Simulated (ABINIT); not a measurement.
# HgSe (Fm-3m) in ABINIT: a series of runs

One crystal, HgSe, is run at these levels: LDA, PBEsol; tasks: equation of state.

Program: ABINIT 10.8.3 (patched build). These are calculated values, not measurements. Logs are shortened: lines on timing, memory, paths and dates and some standing lists are left out, and cuts for length are marked. The log counts tension as positive stress, the text compression.

**1. The crystal as given**

It takes space group Fm-3m (No. 225, cubic). Conventional cell: a = 5.809 Å, b = 5.809 Å, c = 5.809 Å, α = 90.00°, β = 90.00°, γ = 90.00°. Hg (site symmetry m-3m) is surrounded by 6 Se at 2.90 Å. Se (site symmetry m-3m) has 6 Hg at 2.90 Å as nearest neighbours.

Measurements of this composition are mostly on another form, of space group No. 216.

**2. Equation of state, LDA**

File run.abi:

```
# Datasets: one volume each
ndtset 7
getwfk -1
scalecart1 3*0.9795861087
scalecart2 3*0.9864848297
scalecart3 3*0.9932883884
scalecart4 3*1.0000000000
scalecart5 3*1.0066227096
scalecart6 3*1.0131594038
scalecart7 3*1.0196128224

# Pseudopotentials
pp_dirpath "./"
pseudos "Hg.LDA_PW-JTH.xml, Se.LDA_PW-JTH.xml"

# Structure
acell 7.7625067732 7.7625067732 7.7625067732
rprim
     0.0000000000     0.7071067812     0.7071067812
     0.7071067812     0.0000000000     0.7071067812
     0.7071067812     0.7071067812     0.0000000000
ntypat 2
znucl 80 34
natom 2
typat 1 2
xred
     0.0000000000     0.0000000000     0.0000000000
     0.5000000000     0.5000000000     0.5000000000

# Plane-wave basis
ecut 19.0
pawecutdg 38.0

# k points
kptopt 1
ngkpt 8 8 8
nshiftk 1
shiftk 0.0 0.0 0.0

# Exchange and correlation
ixc 7

# Bands and occupations
nband 13
occopt 3
tsmear 0.05 eV

# SCF cycle
nstep 100
tolvrs 1.0e-9

# Output
iomode 3
prtwf 1
prtden 0
prteig 0
prtebands 0
enunit 2
```

Potentials or basis: JTH PAW LDA v2.0.

Run with:

```
abinit run.abi > log 2>&1
```

run.abo:

```text
.Version 10.8.3 of ABINIT
 DATASET    1 : space group Fm -3 m (#225); Bravais cF (face-center cubic)
================================================================================
 Values of the parameters that define the memory need for DATASET  1.
     intxc =       0    ionmov =       0      iscf =      17    lmnmax =      18
     lnmax =       6     mgfft =      30  mpssoang =       3    mqgrid =    3001
     natom =       2  nloc_mem =       2    nspden =       1   nspinor =       1
    nsppol =       1      nsym =      48    n1xccc =       1    ntypat =       2
    occopt =       3   xclevel =       1
       mpw =        1249          nfft =       27000          nkpt =          29
 PAW method is used; the additional fine FFT grid is defined by:
   mgfftf=        45    nfftf =     91125
================================================================================
================================================================================
[... 71 lines left out ...]
 DATASET    7 : space group Fm -3 m (#225); Bravais cF (face-center cubic)
================================================================================
 Values of the parameters that define the memory need for DATASET  7.
     intxc =       0    ionmov =       0      iscf =      17    lmnmax =      18
     lnmax =       6     mgfft =      32  mpssoang =       3    mqgrid =    3001
     natom =       2  nloc_mem =       2    nspden =       1   nspinor =       1
    nsppol =       1      nsym =      48    n1xccc =       1    ntypat =       2
    occopt =       3   xclevel =       1
       mpw =        1399          nfft =       32768          nkpt =          29
 PAW method is used; the additional fine FFT grid is defined by:
   mgfftf=        45    nfftf =     91125
================================================================================
================================================================================

--------------------------------------------------------------------------------
------------- Echo of variables that govern the present computation ------------
--------------------------------------------------------------------------------
 -outvars: echo values of preprocessed input variables --------
            acell      7.7625067732E+00  7.7625067732E+00  7.7625067732E+00 Bohr
              amu      2.00590000E+02  7.89600000E+01
             ecut      1.90000000E+01 Hartree
           enunit           2
           getwfk          -1
              ixc           7
           jdtset        1    2    3    4    5    6    7
         kptrlatt        8    0    0      0    8    0      0    0    8
          kptrlen1     6.08323504E+01
          kptrlen2     6.12607614E+01
          kptrlen3     6.16832627E+01
          kptrlen4     6.21000542E+01
          kptrlen5     6.25113248E+01
          kptrlen6     6.29172539E+01
          kptrlen7     6.33180115E+01
            natom           2
            nband          13
           ndtset           7
            ngfft1         30      30      30
            ngfft2         32      32      32
            ngfft3         32      32      32
            ngfft4         32      32      32
            ngfft5         32      32      32
            ngfft6         32      32      32
            ngfft7         32      32      32
          ngfftdg          45      45      45
             nkpt          29
            nstep         100
             nsym          48
           ntypat           2
           occopt           3
        pawecutdg      3.80000000E+01 Hartree
           prtden           0
        prtebands           0
           prteig           0
            rprim1     0.0000000000E+00  6.9267198023E-01  6.9267198023E-01
                       6.9267198023E-01  0.0000000000E+00  6.9267198023E-01
                       6.9267198023E-01  6.9267198023E-01  0.0000000000E+00
            rprim2     0.0000000000E+00  6.9755011263E-01  6.9755011263E-01
                       6.9755011263E-01  0.0000000000E+00  6.9755011263E-01
                       6.9755011263E-01  6.9755011263E-01  0.0000000000E+00
            rprim3     0.0000000000E+00  7.0236095512E-01  7.0236095512E-01
                       7.0236095512E-01  0.0000000000E+00  7.0236095512E-01
                       7.0236095512E-01  7.0236095512E-01  0.0000000000E+00
            rprim4     0.0000000000E+00  7.0710678120E-01  7.0710678120E-01
                       7.0710678120E-01  0.0000000000E+00  7.0710678120E-01
                       7.0710678120E-01  7.0710678120E-01  0.0000000000E+00
            rprim5     0.0000000000E+00  7.1178974407E-01  7.1178974407E-01
                       7.1178974407E-01  0.0000000000E+00  7.1178974407E-01
                       7.1178974407E-01  7.1178974407E-01  0.0000000000E+00
            rprim6     0.0000000000E+00  7.1641188486E-01  7.1641188486E-01
                       7.1641188486E-01  0.0000000000E+00  7.1641188486E-01
                       7.1641188486E-01  7.1641188486E-01  0.0000000000E+00
            rprim7     0.0000000000E+00  7.2097514092E-01  7.2097514092E-01
                       7.2097514092E-01  0.0000000000E+00  7.2097514092E-01
                       7.2097514092E-01  7.2097514092E-01  0.0000000000E+00
          spgroup         225
           tolvrs      1.00000000E-09
           tsmear      1.83746611E-03 Hartree
            typat      1  2
           useylm           1
           xangst1     0.0000000000E+00  0.0000000000E+00  0.0000000000E+00
                       2.8453175645E+00  2.8453175645E+00  2.8453175645E+00
           xangst2     0.0000000000E+00  0.0000000000E+00  0.0000000000E+00
                       2.8653556723E+00  2.8653556723E+00  2.8653556723E+00
           xangst3     0.0000000000E+00  0.0000000000E+00  0.0000000000E+00
                       2.8851173705E+00  2.8851173705E+00  2.8851173705E+00
           xangst4     0.0000000000E+00  0.0000000000E+00  0.0000000000E+00
                       2.9046119981E+00  2.9046119981E+00  2.9046119981E+00
           xangst5     0.0000000000E+00  0.0000000000E+00  0.0000000000E+00
                       2.9238483999E+00  2.9238483999E+00  2.9238483999E+00
           xangst6     0.0000000000E+00  0.0000000000E+00  0.0000000000E+00
                       2.9428349603E+00  2.9428349603E+00  2.9428349603E+00
           xangst7     0.0000000000E+00  0.0000000000E+00  0.0000000000E+00
                       2.9615796374E+00  2.9615796374E+00  2.9615796374E+00
            xcart1     0.0000000000E+00  0.0000000000E+00  0.0000000000E+00
                       5.3768709381E+00  5.3768709381E+00  5.3768709381E+00
            xcart2     0.0000000000E+00  0.0000000000E+00  0.0000000000E+00
                       5.4147374740E+00  5.4147374740E+00  5.4147374740E+00
            xcart3     0.0000000000E+00  0.0000000000E+00  0.0000000000E+00
                       5.4520816714E+00  5.4520816714E+00  5.4520816714E+00
            xcart4     0.0000000000E+00  0.0000000000E+00  0.0000000000E+00
                       5.4889211784E+00  5.4889211784E+00  5.4889211784E+00
            xcart5     0.0000000000E+00  0.0000000000E+00  0.0000000000E+00
                       5.5252727094E+00  5.5252727094E+00  5.5252727094E+00
            xcart6     0.0000000000E+00  0.0000000000E+00  0.0000000000E+00
                       5.5611521087E+00  5.5611521087E+00  5.5611521087E+00
            xcart7     0.0000000000E+00  0.0000000000E+00  0.0000000000E+00
                       5.5965744147E+00  5.5965744147E+00  5.5965744147E+00
             xred      0.0000000000E+00  0.0000000000E+00  0.0000000000E+00
                       5.0000000000E-01  5.0000000000E-01  5.0000000000E-01
            znucl       80.00000   34.00000

================================================================================

 chkinp: Checking input parameters for consistency, jdtset=   1.

 chkinp: Checking input parameters for consistency, jdtset=   2.

 chkinp: Checking input parameters for consistency, jdtset=   3.

 chkinp: Checking input parameters for consistency, jdtset=   4.
[... 31 lines left out ...]
 getcut: wavevector=  0.0000  0.0000  0.0000  ngfft=  30  30  30
         ecut(hartree)=     19.000   => boxcut(ratio)=   2.01287

 Fine grid specifications (used for densities):

 getcut: wavevector=  0.0000  0.0000  0.0000  ngfft=  45  45  45
         ecut(hartree)=     38.000   => boxcut(ratio)=   2.08522

--- Pseudopotential description ------------------------------------------------
- pspini: atom type   1  psp file is ./Hg.LDA_PW-JTH.xml
 Pseudopotential format is: paw10
 basis_size (lnmax)=  6 (lmn_size= 18), orbitals=   0   0   1   1   2   2
 Spheres core radius: rc_sph= 2.40020299
 Shapefunction is SIN type: shapef(r)=[sin(pi*r/rshp)/(pi*r/rshp)]**2
 Radius for shape functions =  2.25617906
 Compensation charge density is not taken into account in XC energy/potential

- pspini: atom type   2  psp file is ./Se.LDA_PW-JTH.xml
 Pseudopotential format is: paw10
 basis_size (lnmax)=  4 (lmn_size=  8), orbitals=   0   0   1   1
 Spheres core radius: rc_sph= 2.21132333
 Shapefunction is BESSEL type: shapef(r,l)=aa(1,l)*jl(q(1,l)*r)+aa(2,l)*jl(q(2,l)*r)
 Radius for shape functions =  2.00656599
 Compensation charge density is not taken into account in XC energy/potential

   1.30252869E+03                                ecore*ucvol(ha*bohr**3)
--------------------------------------------------------------------------------

================================================================================

--- !BeginCycle
iteration_state: {dtset: 1, }
solver: {iscf: 17, nstep: 100, nline: 4, wfoptalg: 10, }
tolerances: {tolvrs: 1.00E-09, }
...

     iter   Etot(hartree)      deltaE(h)  residm     nres2
 ETOT  1  -51.940370404030    -5.194E+01 1.053E-01 9.329E+00
 ETOT  2  -52.122051132284    -1.817E-01 4.593E-03 1.242E+01
 ETOT  3  -52.077491229978     4.456E-02 3.149E-03 3.874E+00
 ETOT  4  -52.068160675319     9.331E-03 1.135E-03 3.687E-02
 ETOT  5  -52.071506834685    -3.346E-03 6.911E-04 3.663E-01
 ETOT  6  -52.071174693631     3.321E-04 3.849E-04 2.341E-01
 ETOT  7  -52.070725675672     4.490E-04 1.407E-04 4.345E-03
 ETOT  8  -52.070985673629    -2.600E-04 1.551E-04 6.302E-02
 ETOT  9  -52.070838392933     1.473E-04 7.813E-05 2.028E-02
 ETOT 10  -52.070803071564     3.532E-05 4.209E-05 4.868E-04
 ETOT 11  -52.070811484489    -8.413E-06 2.892E-05 8.479E-05
[... 1297 lines left out ...]
 Cartesian components of stress tensor (hartree/bohr^3)
  sigma(1 1)=  2.87899098E-04  sigma(3 2)=  0.00000000E+00
  sigma(2 2)=  2.87899098E-04  sigma(3 1)=  0.00000000E+00
  sigma(3 3)=  2.87899098E-04  sigma(2 1)=  0.00000000E+00

-Cartesian components of stress tensor (GPa)         [Pressure= -8.4703E+00 GPa]
- sigma(1 1)=  8.47028391E+00  sigma(3 2)=  0.00000000E+00
- sigma(2 2)=  8.47028391E+00  sigma(3 1)=  0.00000000E+00
- sigma(3 3)=  8.47028391E+00  sigma(2 1)=  0.00000000E+00

== END DATASET(S) ==============================================================
================================================================================

 -outvars: echo values of variables after computation  --------
            acell      7.7625067732E+00  7.7625067732E+00  7.7625067732E+00 Bohr
           etotal1    -5.2070812444E+01
           etotal2    -5.2070027311E+01
           etotal3    -5.2068970311E+01
           etotal4    -5.2067677313E+01
           etotal5    -5.2066179645E+01
           etotal6    -5.2064506825E+01
           etotal7    -5.2062681062E+01
            fcart1    -0.0000000000E+00 -0.0000000000E+00 -0.0000000000E+00
                      -0.0000000000E+00 -0.0000000000E+00 -0.0000000000E+00
            fcart2    -0.0000000000E+00 -0.0000000000E+00 -0.0000000000E+00
                      -0.0000000000E+00 -0.0000000000E+00 -0.0000000000E+00
            fcart3    -0.0000000000E+00 -0.0000000000E+00 -0.0000000000E+00
                      -0.0000000000E+00 -0.0000000000E+00 -0.0000000000E+00
            fcart4    -0.0000000000E+00 -0.0000000000E+00 -0.0000000000E+00
                      -0.0000000000E+00 -0.0000000000E+00 -0.0000000000E+00
            fcart5    -0.0000000000E+00 -0.0000000000E+00 -0.0000000000E+00
                      -0.0000000000E+00 -0.0000000000E+00 -0.0000000000E+00
            fcart6    -0.0000000000E+00 -0.0000000000E+00 -0.0000000000E+00
                      -0.0000000000E+00 -0.0000000000E+00 -0.0000000000E+00
            fcart7    -0.0000000000E+00 -0.0000000000E+00 -0.0000000000E+00
                      -0.0000000000E+00 -0.0000000000E+00 -0.0000000000E+00
            rprim1     0.0000000000E+00  6.9267198023E-01  6.9267198023E-01
[... 30 lines left out ...]
           strten6     2.6676589971E-04  2.6676589971E-04  2.6676589971E-04
                       0.0000000000E+00  0.0000000000E+00  0.0000000000E+00
           strten7     2.8789909835E-04  2.8789909835E-04  2.8789909835E-04
                       0.0000000000E+00  0.0000000000E+00  0.0000000000E+00
           xangst1     0.0000000000E+00  0.0000000000E+00  0.0000000000E+00
                       2.8453175645E+00  2.8453175645E+00  2.8453175645E+00
           xangst2     0.0000000000E+00  0.0000000000E+00  0.0000000000E+00
                       2.8653556723E+00  2.8653556723E+00  2.8653556723E+00
           xangst3     0.0000000000E+00  0.0000000000E+00  0.0000000000E+00
                       2.8851173705E+00  2.8851173705E+00  2.8851173705E+00
           xangst4     0.0000000000E+00  0.0000000000E+00  0.0000000000E+00
                       2.9046119981E+00  2.9046119981E+00  2.9046119981E+00
           xangst5     0.0000000000E+00  0.0000000000E+00  0.0000000000E+00
                       2.9238483999E+00  2.9238483999E+00  2.9238483999E+00
           xangst6     0.0000000000E+00  0.0000000000E+00  0.0000000000E+00
                       2.9428349603E+00  2.9428349603E+00  2.9428349603E+00
           xangst7     0.0000000000E+00  0.0000000000E+00  0.0000000000E+00
                       2.9615796374E+00  2.9615796374E+00  2.9615796374E+00
             xred      0.0000000000E+00  0.0000000000E+00  0.0000000000E+00
                       5.0000000000E-01  5.0000000000E-01  5.0000000000E-01
 Calculation completed.
```

It took 100 s on 1 thread of Arm Neoverse V2, shared host; peak memory 0.14 GiB.

What came out:

| Quantity | Value |
| --- | --- |
| Equilibrium volume | 22.16 Å³/atom (rough: see the caveat) |
| Bulk modulus | 81 GPa (rough) |

Energy against volume, from the lowest point:
| volume (Å³/atom) | energy (meV/atom) |
| --- | --- |
| 23.035 | 0.00 |
| 23.525 | 10.68 |
| 24.015 | 25.06 |
| 24.506 | 42.66 |
| 24.996 | 63.03 |
| 25.486 | 85.79 |
| 25.976 | 110.63 |

Caveat: pressures at fixed basis lie under the slope of the energies; the minimum lies near or beyond the end of the volumes run. Spin-orbit coupling is left out, which matters for the levels of Hg.

**3. Equation of state, PBEsol**

Changes to run.abi since step 2:

```diff
@@ -13,3 +13,3 @@
 pp_dirpath "./"
-pseudos "Hg.LDA_PW-JTH.xml, Se.LDA_PW-JTH.xml"
+pseudos "Hg.GGA_PBE-JTH.xml, Se.GGA_PBE-JTH.xml"
 
@@ -32,2 +32,3 @@
 pawecutdg 38.0
+pawxcdev 0
 
@@ -40,3 +41,3 @@
 # Exchange and correlation
-ixc 7
+ixc -116133
```

Potentials or basis: JTH PAW PBE v2.0.

Run with:

```
abinit run.abi > log 2>&1
```

Wall time 2.7 min (1 thread of Arm Neoverse V2, shared host); peak memory 0.16 GiB.

Results (log left out):

| Property | Result |
| --- | --- |
| Equilibrium volume | 22.87 Å³/atom (rough: see the caveat) |
| Bulk modulus | 72 GPa (rough) |

Energy against volume, from the lowest point:
| volume (Å³/atom) | energy (meV/atom) |
| --- | --- |
| 23.035 | 0.00 |
| 23.525 | 3.72 |
| 24.015 | 11.38 |
| 24.506 | 22.50 |
| 24.996 | 36.63 |
| 25.486 | 53.35 |
| 25.976 | 72.35 |

Caveat: pressures at fixed basis lie under the slope of the energies; the minimum lies near or beyond the end of the volumes run; the PAW data sets were made with another functional, which shifts forces and pressure a little.
